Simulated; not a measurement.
# ZrBrN: a N atom hops into a vacancy

Aim: the barrier for N9 to jump 2.83 Å into the empty N site beside it, in a 2×2×1 supercell of ZrBrN with one N atom removed. The band relaxes its own ends first.

Program: an electronic-structure code. Level of theory: DFT PBE, plane waves, PAW, scalar-relativistic, no spin polarisation. These are calculated values, not measurements.

## Step 1: Starting point

The cell holds 23 atoms (Br8N7Zr8): a = 8.346 Å, b = 7.261 Å, c = 8.822 Å, α = 90.00°, β = 90.00°, γ = 90.00°.

The empty site lies at (-2.09, 5.48, 9.12) Å, and N9 starts at (-0.02, 3.65, 8.51) Å. All atoms were shaken by about 0.02 Å to break the symmetry.

Its coordinates follow in the input file.

## Step 2: The band

crystal.atoms is the first end and neb.final_atoms the second, which differs in N9 alone.

File input.yaml:

```yaml
crystal:
  lattice:
    - [8.346268, 0.0, 0.0]
    - [0.0, 7.261414, 0.0]
    - [0.0, 0.0, 8.821778]
  atoms:
    - { symbol: Zr, position: [-0.00146788, 0.25209322, 0.09218402] }
    - { symbol: Zr, position: [0.24808439, 0.0009048, 0.90774628] }
    - { symbol: "N", position: [-0.00107621, 0.00072016, 0.96834979] }
    - { symbol: "N", position: [0.24676227, 0.24884539, 0.03354225] }
    - { symbol: Br, position: [-0.00167977, 2.971e-05, 0.3508816] }
    - { symbol: Br, position: [0.24982635, 0.24847789, 0.64886913] }
    - { symbol: Zr, position: [-0.00131963, 0.75172452, 0.0937069] }
    - { symbol: Zr, position: [0.24993188, 0.49732063, 0.90501326] }
    - { symbol: "N", position: [-0.00244654, 0.5024467, 0.9646443] }
    - { symbol: "N", position: [0.24500064, 0.75195418, 0.03594749] }
    - { symbol: Br, position: [-0.0013397, 0.50073743, 0.35219937] }
    - { symbol: Br, position: [0.24830564, 0.75119105, 0.6505204] }
    - { symbol: Zr, position: [0.49607107, 0.24690276, 0.09462662] }
    - { symbol: Zr, position: [0.75151427, -0.00340296, 0.89967246] }
    - { symbol: "N", position: [0.50412016, 0.00160485, 0.96393494] }
    - { symbol: "N", position: [0.748763, 0.25063935, 0.03274603] }
    - { symbol: Br, position: [0.50344091, 0.00178802, 0.35214565] }
    - { symbol: Br, position: [0.74543269, 0.24798099, 0.6507686] }
    - { symbol: Zr, position: [0.4978975, 0.75249642, 0.09641643] }
    - { symbol: Zr, position: [0.74804846, 0.50017782, 0.90250193] }
    - { symbol: "N", position: [0.49615196, 0.49814471, 0.96933262] }
    - { symbol: Br, position: [0.50370661, 0.49932452, 0.35063819] }
    - { symbol: Br, position: [0.75283495, 0.74890791, 0.65126182] }
kpoints:
  mp_grid: { grid: [2, 2, 2] }
magnetization:
  spin_polarized: false
scf:
  occupations: { method: fermi_dirac, width: 0.05 }
hamiltonian:
  pseudopotentials: { kind: paw }
  xc: pbe
basis:
  ecutwfc: 420
neb:
  images: 3
  relax_end_points: true
  climbing: true
  f_tol: 0.05
  max_iterations: 40
  order_check: false
  final_atoms:
    - { symbol: Zr, position: [-0.00146788, 0.25209322, 0.09218402] }
    - { symbol: Zr, position: [0.24808439, 0.0009048, 0.90774628] }
    - { symbol: "N", position: [-0.00107621, 0.00072016, 0.96834979] }
    - { symbol: "N", position: [0.24676227, 0.24884539, 0.03354225] }
    - { symbol: Br, position: [-0.00167977, 2.971e-05, 0.3508816] }
    - { symbol: Br, position: [0.24982635, 0.24847789, 0.64886913] }
    - { symbol: Zr, position: [-0.00131963, 0.75172452, 0.0937069] }
    - { symbol: Zr, position: [0.24993188, 0.49732063, 0.90501326] }
    - { symbol: "N", position: [-0.25021477, 0.75506984, 1.03377619] }
    - { symbol: "N", position: [0.24500064, 0.75195418, 0.03594749] }
    - { symbol: Br, position: [-0.0013397, 0.50073743, 0.35219937] }
    - { symbol: Br, position: [0.24830564, 0.75119105, 0.6505204] }
    - { symbol: Zr, position: [0.49607107, 0.24690276, 0.09462662] }
    - { symbol: Zr, position: [0.75151427, -0.00340296, 0.89967246] }
    - { symbol: "N", position: [0.50412016, 0.00160485, 0.96393494] }
    - { symbol: "N", position: [0.748763, 0.25063935, 0.03274603] }
    - { symbol: Br, position: [0.50344091, 0.00178802, 0.35214565] }
    - { symbol: Br, position: [0.74543269, 0.24798099, 0.6507686] }
    - { symbol: Zr, position: [0.4978975, 0.75249642, 0.09641643] }
    - { symbol: Zr, position: [0.74804846, 0.50017782, 0.90250193] }
    - { symbol: "N", position: [0.49615196, 0.49814471, 0.96933262] }
    - { symbol: Br, position: [0.50370661, 0.49932452, 0.35063819] }
    - { symbol: Br, position: [0.75283495, 0.74890791, 0.65126182] }
```

The run is started by

```console
> dft run input.yaml --threads 4 --pin off --max-ram 8192MiB --backend cpu --events-out ev --progress --plain --runs-dir out
```

The log of the run, shortened:

```text
Warning: neb: disabling space-group detection — the band's intermediate images generally break the endpoint symmetry, so no spatial operation reduces the k-mesh or symmetrises the density, except that a semilocal band can use its path's symmetry ahead of convergence; time reversal is [...]
Warning: RAYON_NUM_THREADS=4 ignored (pool sized by the plan → 4); use --threads N
[...]
Pseudopotentials: kind: paw
Pseudopotential: Zr, paw, valence charge 12, recommended cutoff 420 eV (normal), Zr.paw
Pseudopotential: N, paw, valence charge 5, recommended cutoff 420 eV (normal), N.paw
Pseudopotential: Br, paw, valence charge 7, recommended cutoff 420 eV (normal), Br.paw
Functional definition: PBE
[...]
parallel-image band execution: 3 concurrent image workers
NEB image 0
Crystal: 23 atoms, lattice volume = 534.650 Å³
Basis set: ecut = 420 eV, 10455 PW (Γ), exchange–correlation on 120×100×120 points (8 copies of the dense FFT grid, shifted against one another)
Bands: 117, of which v1, the nominal top of the filled ones, is band 94 counted from 1 (93 counted from 0)
Symmetry: 1 space group operations
k-points: 8
[...]
SCF iter   1: F=—  HF=-58458.787053 eV  |F-HF|=—  |Δ(HF+E_count)|=         —  Δρ=4.53e-3  dr2=1.80e-1  ethr=1.77e-3  ⟨swp⟩=6.6  Hψ=3914  notcnv=0  defer=7
[...]
NSCF: frozen V_eff on 8 k-points
NEB image 4
[...]
NSCF: frozen V_eff on 8 k-points
NEB end point (image 0): max|allowed force component| = 1.622e0 eV/Å (the criterion of neb.relax_end_points is 1.000e-2)
NEB end point (image 4): max|allowed force component| = 2.131e0 eV/Å (the criterion of neb.relax_end_points is 1.000e-2)
NEB image 0, for its relaxation
[...]
NEB image 0, for its relaxation
[...]
NEB image 0, for its relaxation
[...]
SCF iter   2: F=—  HF=-58460.196950 eV  |F-HF|=—  |Δ(HF+E_count)|=   7.70e-2  Δρ=8.61e-3  dr2=6.44e-1  ethr=1.65e-4  ⟨swp⟩=3.1  Hψ=1928  notcnv=0  defer=79
```

## Step 3: More of the same log

Output, continued, shortened:

```text
[...]
SCF iter   3: F=—  HF=-58460.054737 eV  |F-HF|=—  |Δ(HF+E_count)|=   1.42e-1  Δρ=1.79e-3  dr2=2.21e-2  ethr=1.65e-4  ⟨swp⟩=2.0  Hψ=1544  notcnv=0  defer=79
[...]
NEB image 0, for its relaxation
[...]
NEB image 0, for its relaxation
[...]
NEB image 0
[...]
NSCF: frozen V_eff on 8 k-points
NEB end point (image 0): relaxed in 38 SCF iterations, 1.299153 eV lower, largest move of an atom 0.189 Å; not tested for a saddle point
NEB image 4, for its relaxation
[...]
NEB image 4, for its relaxation
[...]
NEB image 4, for its relaxation
[...]
NEB image 4, for its relaxation
[...]
NEB image 4, for its relaxation
[...]
NEB image 4, for its relaxation
[...]
SCF iter   2: F=—  HF=-58460.055743 eV  |F-HF|=—  |Δ(HF+E_count)|=   7.81e-4  Δρ=5.21e-5  dr2=1.43e-5  ethr=4.78e-8  ⟨swp⟩=2.0  Hψ=1482  notcnv=0  defer=71
```

## Step 4: The log goes on

Output, continued, shortened:

```text
SCF iter   3: F=—  HF=-58460.055741 eV  |F-HF|=—  |Δ(HF+E_count)|=   1.69e-6  Δρ=2.64e-5  dr2=4.50e-6  ethr=7.65e-9  ⟨swp⟩=2.0  Hψ=1291  notcnv=0  defer=71
[...]
NEB image 4
[...]
NSCF: frozen V_eff on 8 k-points
NEB end point (image 4): relaxed in 44 SCF iterations, 1.404169 eV lower, largest move of an atom 0.200 Å; not tested for a saddle point
NEB image 1
[...]
NEB image 2
[...]
NEB image 3
[...]
SCF iter  10: F=-58457.748283 eV  HF=-58457.748283 eV  |F-HF|=6.12e-9  |Δ(HF+E_count)|=   7.12e-8  Δρ=1.83e-6  dr2=2.58e-8  ethr=5.35e-11  ⟨swp⟩=4.0  Hψ=2885  notcnv=0
[...]
NEB iter   1: max|band force component| = 7.133e0 eV/Å  barrier→ = 5.1110 eV  barrier← = 5.1110 eV  Δτ_max = 0.1966 Å  (55 SCF iters)
[...]
NEB iter   6: max|band force component| = 6.892e-2 eV/Å  barrier→ = 2.2981 eV  barrier← = 2.2981 eV  CI = image 2  Δτ_max = 0.0105 Å  (23 SCF iters)
[...]
    - { symbol: Zr, position: [0.5039107173439498, 0.24580017769232443, 0.08647565393869618] }
    - { symbol: Zr, position: [0.7594273882255269, -0.0052926301254895124, 0.8959937443014564] }
    - { symbol: N, position: [0.5049136272386002, -0.007100541444629088, 0.9607784843776962] }
    - { symbol: N, position: [0.7526981205601099, 0.24998747318239467, 0.01298746571100522] }
    - { symbol: Br, position: [0.5028493443049967, -0.0002541850836744841, 0.32720941366018885] }
    - { symbol: Br, position: [0.7652186339812697, 0.22873220358718818, 0.6503080649971934] }
    - { symbol: Zr, position: [0.4946948096671389, 0.750140494122651, 0.0924729118262594] }
    - { symbol: Zr, position: [0.7258551895514532, 0.4911221372698003, 0.8688376113885561] }
    - { symbol: N, position: [0.49513807542568766, 0.5034593557836688, 0.9530202661777847] }
    - { symbol: Br, position: [0.5258341606344533, 0.4955624317405253, 0.3250736986308092] }
    - { symbol: Br, position: [0.7295853640595306, 0.7536718291000746, 0.6490412074658526] }
```

Wall time 4.8 min (4 threads of AMD EPYC 7R43 (Zen 3), shared host); peak memory 2.7 GiB.

## Step 5: What the band shows

The 3 inner images lie between the fixed ends 0 and 4. Energy is taken from image 0, and the path length is the program's own coordinate along the band.

| image | path (Å) | energy (eV) | N9 x y z (Å) | band force (eV/Å) |
| --- | --- | --- | --- | --- |
| 0 | 0.000 | 0.0000 | -0.05 3.69 8.53 | - |
| 1 | 0.825 | 0.9152 | -0.46 4.00 8.73 | 0.030 |
| 2* | 1.650 | 2.2971 | -1.05 4.54 8.82 | 0.028 |
| 3 | 2.479 | 0.9045 | -1.64 5.08 8.92 | 0.030 |
| 4 | 3.308 | 0.0000 | -2.05 5.38 9.11 | - |

The star marks the climbing image.

image, energy (eV) and a bar:
```
        0      0.000 
        1      0.915 ############
        2      2.297 ##############################
        3      0.904 ############
        4      0.000
```

How the highest energy settled:

| iteration | highest image above image 0 (eV) | largest band force (eV/Å) |
| --- | --- | --- |
| 1 | 5.1110 | 7.133 |
| 2 | 2.8656 | 1.595 |
| 3 | 2.4714 | 0.813 |
| 4 | 2.3275 | 0.287 |
| 5 | 2.3060 | 0.164 |
| 6 | 2.2981 | 0.069 |
| 7 | 2.2971 | 0.030 |

Positions of all images (Å):

```xyz
23
Lattice="8.346 0.000 0.000 0.000 7.261 0.000 0.000 0.000 8.822" Properties=species:S:1:pos:R:3 pbc="T T T" image=0 dE=0.0000
Zr   -0.032    1.816    0.824
Zr    2.078    0.004    8.005
N    -0.052   -0.062    8.534
N     2.078    1.816    0.309
Br   -0.087    0.020    2.948
Br    2.077    1.816    5.913
Zr    0.064    5.446    0.888
Zr    2.078    3.627    8.005
N    -0.052    3.694    8.535
N     2.078    5.446    0.425
Br   -0.066    3.609    2.949
Br    2.079    5.446    5.915
Zr    4.189    1.816    0.824
Zr    6.251    0.032    7.893
N     4.208   -0.062    8.535
N     6.251    1.816    0.204
Br    4.222    0.022    2.949
Br    6.251    1.816    5.811
Zr    4.093    5.447    0.888
Zr    6.251    3.600    7.893
N     4.208    3.694    8.534
Br    4.243    3.611    2.948
Br    6.252    5.446    5.849
23
Lattice="8.346 0.000 0.000 0.000 7.261 0.000 0.000 0.000 8.822" Properties=species:S:1:pos:R:3 pbc="T T T" image=1 dE=0.9152
Zr   -0.109    1.894    0.880
Zr    2.029    0.021    8.046
N    -0.057   -0.021    8.662
N     2.010    1.871    0.332
Br   -0.140    0.149    3.058
Br    2.065    1.814    5.936
Zr    0.113    5.511    1.079
Zr    2.083    3.649    8.020
N    -0.463    4.000    8.728
N     2.086    5.425    0.433
Br    0.174    3.608    3.071
Br    1.884    5.470    5.948
Zr    4.187    1.789    0.758
Zr    6.298   -0.003    7.900
N     4.190   -0.055    8.484
N     6.240    1.804    0.129
Br    4.211   -0.011    2.889
Br    6.380    1.708    5.752
Zr    4.133    5.448    0.823
Zr    6.147    3.600    7.753
N     4.138    3.663    8.428
Br    4.417    3.590    2.864
Br    6.129    5.447    5.757
23
Lattice="8.346 0.000 0.000 0.000 7.261 0.000 0.000 0.000 8.822" Properties=species:S:1:pos:R:3 pbc="T T T" image=2 dE=2.2971
Zr   -0.095    1.855    0.919
Zr    2.038    0.032    8.061
N    -0.039    0.002    8.709
N     2.029    1.868    0.348
Br   -0.145    0.156    3.087
Br    2.045    1.819    5.937
Zr    0.185    5.512    1.159
Zr    2.115    3.631    8.008
N    -1.052    4.539    8.823
N     2.111    5.422    0.416
Br    0.156    3.605    3.098
Br    1.856    5.480    5.956
Zr    4.206    1.785    0.763
Zr    6.338   -0.038    7.904
N     4.214   -0.052    8.476
N     6.282    1.815    0.115
Br    4.197   -0.002    2.887
Br    6.387    1.661    5.737
Zr    4.129    5.447    0.816
Zr    6.058    3.566    7.665
N     4.133    3.656    8.407
Br    4.389    3.598    2.868
Br    6.089    5.473    5.726
23
Lattice="8.346 0.000 0.000 0.000 7.261 0.000 0.000 0.000 8.822" Properties=species:S:1:pos:R:3 pbc="T T T" image=3 dE=0.9045
Zr   -0.054    1.819    0.924
Zr    2.056    0.028    8.065
N     0.004    0.012    8.694
N     2.054    1.872    0.339
Br   -0.138    0.108    3.071
Br    2.031    1.827    5.935
Zr    0.096    5.478    1.069
Zr    2.111    3.630    8.001
N    -1.643    5.081    8.919
N     2.106    5.415    0.395
Br    0.116    3.631    3.067
Br    1.828    5.488    5.959
Zr    4.215    1.796    0.777
Zr    6.353   -0.077    7.944
N     4.233   -0.055    8.491
N     6.301    1.837    0.162
Br    4.177    0.002    2.887
Br    6.382    1.668    5.766
Zr    4.161    5.429    0.803
Zr    6.131    3.568    7.745
N     4.158    3.653    8.390
Br    4.361    3.608    2.875
Br    6.072    5.470    5.753
23
Lattice="8.346 0.000 0.000 0.000 7.261 0.000 0.000 0.000 8.822" Properties=species:S:1:pos:R:3 pbc="T T T" image=4 dE=0.0000
Zr   -0.008    1.786    0.930
Zr    2.055    0.001    8.000
N    -0.008    0.001    8.619
N     2.035    1.879    0.289
Br   -0.007    0.001    3.012
Br    2.007    1.796    5.876
Zr   -0.008    5.478    0.930
Zr    2.151    3.632    7.935
N    -2.051    5.384    9.111
N     2.035    5.384    0.289
Br   -0.008    3.632    2.974
Br    2.014    5.468    5.875
Zr    4.165    1.813    0.819
Zr    6.276    0.001    8.000
N     4.165    0.001    8.514
N     6.296    1.879    0.289
Br    4.166    0.001    2.910
Br    6.316    1.795    5.875
Zr    4.166    5.451    0.819
Zr    6.180    3.632    7.935
N     4.165    3.632    8.399
Br    4.165    3.632    2.909
Br    6.324    5.468    5.876
```

## Step 6: Outcome

| quantity | value |
| --- | --- |
| relaxation of the ends | 1.299 eV lower, moves up to 0.19 Å; 1.404 eV lower, moves up to 0.20 Å |
| barrier forwards | 2.30 eV |
| barrier backwards | 2.30 eV |
| second end relative to first | 0.000 eV |
| highest image | 2 of 0 to 4, climbing |
| band iterations | 7 |

**Reading.** The barrier from the first end is 2.30 eV, 89 times kT at 300 K, which at an assumed attempt frequency of 10^13 s⁻¹ means a rate near 10^-26 s⁻¹. Both ends agree in energy to 1 meV. The input switches the test of curvatures off, so the top was not shown to be a first-order saddle. The cell of 23 atoms is small, so the barrier is not converged with size.
